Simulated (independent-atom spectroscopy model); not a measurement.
# X-ray fluorescence of Li₂GePbS₄

Material: Li₂GePbS₄, density 4.245 g/cm³ (from a cell in the Crystallography Open Database). Simulated primary fluorescence of a thick homogeneous sample (Sherman equation, xraylib cascade cross sections); no secondary enhancement or detector response. Only a fixed set of main lines is modelled (Kα, Kβ; from Sc Lℓ, Lη, Lα, Lβ1-4,6,15, Lγ1-3; from Gd Mα and Mβ, which are rough), and Siegbahn partners within 80 eV are merged at their weighted mean. Lines under 1 keV or 0.3 % are left out.

Conditions: 40 keV photons, incidence 60°, take-off 40° from the surface.

```tsv
energy (keV)	assignment	relative intensity	depth (μm)
2.347	Pb Mα1,2	1.7	1.8
2.444	Pb Mβ	1.0	2.0
9.184	Pb Lℓ	4.2	13
9.876	Ge Kα1,2	47.6	16
10.450	Pb Lα2	11.1	18
10.551	Pb Lα1	100.0	19
10.980	Ge Kβ1,3	8.8	21
11.349	Pb Lη	1.4	16
12.142	Pb Lβ6	1.4	19
12.307	Pb Lβ4	9.9	19
12.614	Pb Lβ1	68.4	20
12.620	Pb Lβ2,15	23.3	20
12.794	Pb Lβ3	11.8	21
14.765	Pb Lγ1	12.3	18
15.097	Pb Lγ2	2.5	19
15.216	Pb Lγ3	2.4	15
```

The depth is the 1/e sampling depth of each line in this geometry.

No peak is listed for Li, S: its lines are not excited, lie outside the range or fall under the cut.
